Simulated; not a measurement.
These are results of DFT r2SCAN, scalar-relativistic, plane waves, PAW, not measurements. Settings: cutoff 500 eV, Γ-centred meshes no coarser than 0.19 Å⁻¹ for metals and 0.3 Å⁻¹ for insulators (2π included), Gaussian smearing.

All energies are static (0 K, no zero-point motion). The comparison covers the computed candidates alone. No run is spin-polarised.

3 distinct structures were compared, and only named types are asked about.

Problem. Which is lower for KCl, the caesium chloride or the rock salt structure, and by how much?

Solution. The rock salt structure, by 49 meV/atom. It takes 31.2 Å³/atom against 26.8.

Timing: 7 of the runs behind this (r2SCAN cell relaxation) took 6.9 s to 3.1 min of wall time each (median 14 s), on one thread of Arm Neoverse V1 or Intel Xeon Platinum 8488C (Sapphire Rapids), where recorded. Some shared hosts; development build.
